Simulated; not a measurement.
**Relaxing lanthanum (dhcp)**

Level of theory: DFT, LDA (PW92), plane waves (420 eV) with PAW, scalar-relativistic. The PAW files were generated under PBE, with cores re-solved for the functional.

k-point mesh 10×10×3, Fermi-Dirac smearing 0.1 eV, no spin polarisation. Cell and atoms relax.

Starting structure:

```
La
1.0
     3.77000    0.00000    0.00000
    -1.88500    3.26492    0.00000
     0.00000    0.00000   12.15900
La
4
Direct
  0.00000 0.00000 0.00000
  0.00000 0.00000 0.50000
  0.33333 0.66667 0.75000
  0.66667 0.33333 0.25000
```

Task: What cell does the relaxation end in?

Result: P6_3/mmc with a = 3.600 Å, c = 11.552 Å (c/a = 3.209); 32.41 Å³ per atom against 37.42 at the start (-13.4 %).

Task: How much energy does the relaxation gain?

Result: 58.5 meV per atom.

Time and hardware: a run of the calculation behind this (4 atoms in its input) took 7.8 s on 4 threads (processor not recorded). The program was a development build.
